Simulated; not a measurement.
# Does relaxation matter for the field gradients of CaAl2SiO6?

Start: a Materials Project structure (computed, not necessarily an observed phase), taken as it stands.

Space group P2_1/c (No. 14); a = 9.7124, b = 8.7594, c = 5.3298 Å, β = 105.11°.

| site | Wyckoff | site symmetry | x | y | z |
| --- | --- | --- | --- | --- | --- |
| Ca | 4e | 1 | 0.7677 | 0.9378 | 0.5155 |
| Al5 | 4e | 1 | 0.0378 | 0.1528 | 0.8322 |
| Al9 | 4e | 1 | 0.7566 | 0.3413 | 0.5167 |
| Si | 4e | 1 | 0.5364 | 0.6537 | 0.3154 |
| O17 | 4e | 1 | 0.8463 | 0.1698 | 0.7382 |
| O18 | 4e | 1 | 0.1174 | 0.9777 | 0.7939 |
| O19 | 4e | 1 | 0.1140 | 0.2263 | 0.1406 |
| O20 | 4e | 1 | 0.3616 | 0.6656 | 0.2284 |
| O21 | 4e | 1 | 0.6147 | 0.4908 | 0.3195 |
| O22 | 4e | 1 | 0.5956 | 0.7415 | 0.6005 |

One atom of each set is listed.

All values are calculated (DFT, PBE, plane waves and PAW, scalar-relativistic, 420 eV cutoff, Γ-centred 3×3×4 k-points, Fermi–Dirac smearing 0.02 eV), not measured.

The largest force at the start is 0.095 eV/Å. Relaxing the ions at fixed cell moves them by 0.053 Å at most (atom 25, O) and 0.020 Å rms.

```csv
site,moved (Å),first shell before,first shell after,V_zz before (10²¹ V/m²),η before
Ca,0.012,8 O at 2.34–2.87 Å,7 O at 2.34–2.55 Å; also 1 O at 2.93 Å,4.31,0.28
Al5,0.007,4 O at 1.74–1.80 Å,4 O at 1.74–1.80 Å,-1.00,0.99
Al9,0.004,6 O at 1.82–2.15 Å,6 O at 1.82–2.14 Å,0.88,0.40
Si,0.024,4 O at 1.61–1.68 Å,4 O at 1.61–1.68 Å,-4.05,0.30
O17,0.004,3 Al at 1.80–1.97 Å; also 1 Ca at 2.38 Å,3 Al at 1.80–1.97 Å; also 1 Ca at 2.37 Å,-3.97,0.21
O18,0.005,"2 Al at 1.75–1.82 Å, angle 140°","2 Al at 1.75–1.82 Å, angle 140°",4.57,0.43
O19,0.012,"2 Al at 1.74–1.76 Å, angle 129°","2 Al at 1.74–1.76 Å, angle 129°",2.02,0.86
O20,0.015,"1 Si at 1.64 Å, 2 Al at 2.00–2.15 Å; also 1 Ca at 2.53 Å","1 Si at 1.64 Å, 2 Al at 2.00–2.14 Å; also 1 Ca at 2.52 Å",5.43,0.65
O21,0.006,"1 Si at 1.61 Å, 1 Al at 1.99 Å, angle 148°","1 Si at 1.61 Å, 1 Al at 2.00 Å, angle 149°",7.29,0.12
O22,0.053,"2 Si at 1.67–1.68 Å, angle 141°","2 Si at 1.67–1.68 Å, angle 141°",9.01,0.05
```

**Question.** How do the gradients change?

**Answer.** 

```csv
site,V_zz after,η after,change of V_zz
Ca,4.37,0.31,+0.06
Al5,-1.01,0.91,-0.01
Al9,0.89,0.49,+0.01
Si,-4.04,0.29,+0.01
O17,-4.01,0.22,-0.04
O18,4.57,0.41,0.00
O19,2.00,0.85,-0.02
O20,5.39,0.67,-0.04
O21,7.31,0.11,+0.02
O22,9.00,0.03,-0.01
```

The largest change of V_zz is on Ca, from 4.31 to 4.37. The whole tensor moves most on O22, by 0.27 along its most changed direction. In per cent, |V_zz| changes by +1 on Ca, +1 on Al, 0 on Si, -1 to +1 on O (all sites that start above 0.5).

Of two timed runs behind this (inputs of 40 atoms), the shorter took 1.8 min of wall time and the longer 6.6 min, on one thread of Intel Xeon Platinum 8259CL (Skylake/Cascade Lake). Launch command: `dft run input.yaml --threads 1 --pin off --max-ram 3072MiB --backend cpu --events-out ev --progress --plain --runs-dir out`. The hosts were shared, and the program was a development build.
